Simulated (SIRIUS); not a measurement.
The system is HfN.

```
Hf N
1.0
     0.00000    2.25600    2.25600
     2.25600    0.00000    2.25600
     2.25600    2.25600    0.00000
Hf N
1 1
Direct
  0.00000 0.00000 0.00000
  0.50000 0.50000 0.50000
```

- Program: SIRIUS 7.12.0
- Task: single point
- Functional: PBEsol
- Potentials or basis: PseudoDojo 0.4.1 PBEsol standard (scalar relativistic)
- Cutoff: 1152 eV
- Density cutoff: 4606 eV
- k mesh: 10 × 10 × 10
- Occupations: fermi-dirac, width 0.05 eV
- Spin: no spin polarisation

On this cell: pressure -2.8 GPa; largest force zero by symmetry; band gap on the k mesh none (metal or under the smearing width).

The same run follows on a disturbed copy (atoms moved at random, drawn with an rms of 0.05 Å):

```xyz
2
Lattice="0.0000 2.2560 2.2560 2.2560 0.0000 2.2560 2.2560 2.2560 0.0000" Properties=species:S:1:pos:R:3 pbc="T T T"
Hf   -0.0046    0.0271    0.0837
N     2.2932    2.2570    2.2327
```

Q: What does the disturbed cell give?

A: The energy (extrapolated to zero smearing) moves by +39.0 meV/atom; pressure -1.0 GPa; largest force 1.350 eV/Å; band gap on the k mesh none (metal or under the smearing width).

Forces on the atoms (eV/Å):
```
Hf   0.476 -0.298 -1.228
N   -0.476  0.298  1.228
```

Stress tensor (GPa, compression positive):
```
-2.02  0.09  0.47
 0.09 -2.39 -0.30
 0.47 -0.30  1.55
```

Of two timed runs behind this (PBEsol single point; inputs of 2 atoms), the shorter took 26 s of wall time and the longer 7.8 min, on one thread of Intel Xeon 6975P-C (Granite Rapids) or Intel Xeon Platinum 8259CL (Skylake/Cascade Lake). The hosts were shared with other jobs.
